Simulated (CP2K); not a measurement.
Here is a CP2K 2026.2 calculation.

The input sns2_scf.inp:

```
&GLOBAL
  PROJECT sns2_scf
  RUN_TYPE ENERGY_FORCE
  PRINT_LEVEL LOW
&END GLOBAL
&FORCE_EVAL
  METHOD QS
  STRESS_TENSOR ANALYTICAL
  &DFT
    BASIS_SET_FILE_NAME BASIS_MOLOPT_UZH
    POTENTIAL_FILE_NAME POTENTIAL_UZH
    &MGRID
      CUTOFF 450
      REL_CUTOFF 60
      NGRIDS 4
    &END MGRID
    &QS
      METHOD GPW
      EPS_DEFAULT 1.0E-10
    &END QS
    &KPOINTS
      SCHEME MONKHORST-PACK 8 8 5
      GAMMA_CENTERED T
      SYMMETRY T
      SYMMETRY_BACKEND SPGLIB
    &END KPOINTS
    &SCF
      SCF_GUESS ATOMIC
      EPS_SCF 1.0E-6
      MAX_SCF 100
      ADDED_MOS 12
      CHOLESKY OFF
      EPS_EIGVAL 1.0E-7
      &DIAGONALIZATION ON
        ALGORITHM STANDARD
      &END DIAGONALIZATION
      &MIXING ON
        METHOD BROYDEN_MIXING
        ALPHA 0.4
        BETA 1.5
        NBUFFER 8
      &END MIXING
      &SMEAR ON
        METHOD FERMI_DIRAC
        ELECTRONIC_TEMPERATURE 580.23
      &END SMEAR
    &END SCF
    &XC
      &XC_FUNCTIONAL
        &GGA_X_PBE
        &END GGA_X_PBE
        &GGA_C_PBE
        &END GGA_C_PBE
      &END XC_FUNCTIONAL
    &END XC
    &PRINT
      &KPOINTS ON
      &END KPOINTS
      &MULLIKEN ON
      &END MULLIKEN
      &MO ON
        ENERGIES T
        OCCUPATION_NUMBERS T
        &EACH
          QS_SCF 0
        &END EACH
        ADD_LAST NUMERIC
      &END MO
      &LOWDIN ON
      &END LOWDIN
      &HIRSHFELD ON
        SHAPE_FUNCTION DENSITY
      &END HIRSHFELD
    &END PRINT
  &END DFT
  &SUBSYS
    &CELL
      ABC 3.6390000000 3.6390000000 5.8680000000
      ALPHA_BETA_GAMMA 90.0000000000 90.0000000000 119.9999999998
      PERIODIC XYZ
    &END CELL
    &COORD
      Sn  0.0000000000 0.0000000000 0.0000000000
      S   1.8195000002 1.0504888147 4.4010000000
      S   -0.0000000002 2.1009776297 1.4670000000
    &END COORD
    &KIND Sn
      BASIS_SET TZVP-MOLOPT-PBE-GTH-q4
      POTENTIAL GTH-PBE-q4
    &END KIND
    &KIND S
      BASIS_SET TZVP-MOLOPT-PBE-GTH-q6
      POTENTIAL GTH-PBE-q6
    &END KIND
    &PRINT
      &ATOMIC_COORDINATES ON
      &END ATOMIC_COORDINATES
      &CELL ON
      &END CELL
    &END PRINT
  &END SUBSYS
  &PRINT
    &FORCES ON
    &END FORCES
    &STRESS_TENSOR ON
    &END STRESS_TENSOR
  &END PRINT
&END FORCE_EVAL
```

Potentials or basis: POTENTIAL_UZH Sn GTH-PBE-q4, S GTH-PBE-q6; TZVP-MOLOPT-PBE-GTH basis.

The run is started by

```sh
$ OMP_NUM_THREADS=1 cp2k.psmp -i sns2_scf.inp -o sns2_scf.out
```

(1) Estimate the largest force.

(2) Estimate the pressure.

(3) Predict the Hirshfeld charges.

(4) What does it give for the Mulliken charges?

Results:

(1) 0.523 eV/Å.

(2) 5.8 GPa.

(3) Sn +0.29; S -0.14 e.

(4) Sn +0.66; S -0.33 e.

Caveat: this functional lacks dispersion, which binds the layers, so the pressure and a relaxed spacing across them are unreliable; the basis of atomic orbitals isn't converged, which shifts pressures, moduli and gaps.

The PBE single point behind this (3 atoms in its input) needed 13 s on one thread of Arm Neoverse V2. The host was shared, so the time is rough.
